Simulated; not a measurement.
Crystal: LaS.

```
CELL_PARAMETERS angstrom
0.00000 2.92700 2.92700
2.92700 0.00000 2.92700
2.92700 2.92700 0.00000
ATOMIC_POSITIONS crystal
La 0.00000 0.00000 0.00000
S 0.50000 0.50000 0.50000
```

Base run:

```yaml
Program: an electronic-structure code
Functional: PBEsol
Potentials_or_basis: all-electron PAW datasets made for the crystal
Cutoff: 280 eV
Density_cutoff: 1120 eV
k_mesh: 8 × 8 × 8
Occupations: fermi-dirac, width 0.05 eV
Spin: no spin polarisation
```

Its results: pressure -2.0 GPa.

Task: After a change of settings the same cell gave: pressure 0.3 GPa. Which change was it?
A. functional from PBEsol to r2SCAN; potentials or basis from all-electron PAW datasets made for the crystal to all-electron LAPW, scalar-relativistic; cutoff from 280 eV to 168 eV; density cutoff from 1120 eV to 672 eV
B. potentials or basis from all-electron PAW datasets made for the crystal to all-electron LAPW, inner shells corrected to Dirac's equation; cutoff from 280 eV to 168 eV; density cutoff from 1120 eV to 673 eV
C. potentials or basis from all-electron PAW datasets made for the crystal to all-electron LAPW, non-relativistic; cutoff from 280 eV to 166 eV; density cutoff from 1120 eV to 664 eV
D. potentials or basis from all-electron PAW datasets made for the crystal to all-electron LAPW, scalar-relativistic; cutoff from 280 eV to 168 eV; density cutoff from 1120 eV to 673 eV; occupations from fermi-dirac, width 0.05 eV to gaussian, width 0.1 eV

Result: C.

Caveats: relativity is left out, which matters for the heavier elements (some runs).

Not every run made on this cell is shown here.

Run times: 12 timed runs behind this (inputs of 2 atoms) needed 2.2 to 69 s of wall time each (median 5 s), on 2 threads of various AMD EPYC, Arm Neoverse and Intel Xeon processors. Among them: PBEsol single point, 3.5 s; PBEsol band structure (3 runs), 4.4 to 5 s each; r2SCAN band structure, 5.8 s. This isn't a like-for-like benchmark. The hosts were shared, and the program was a development build.
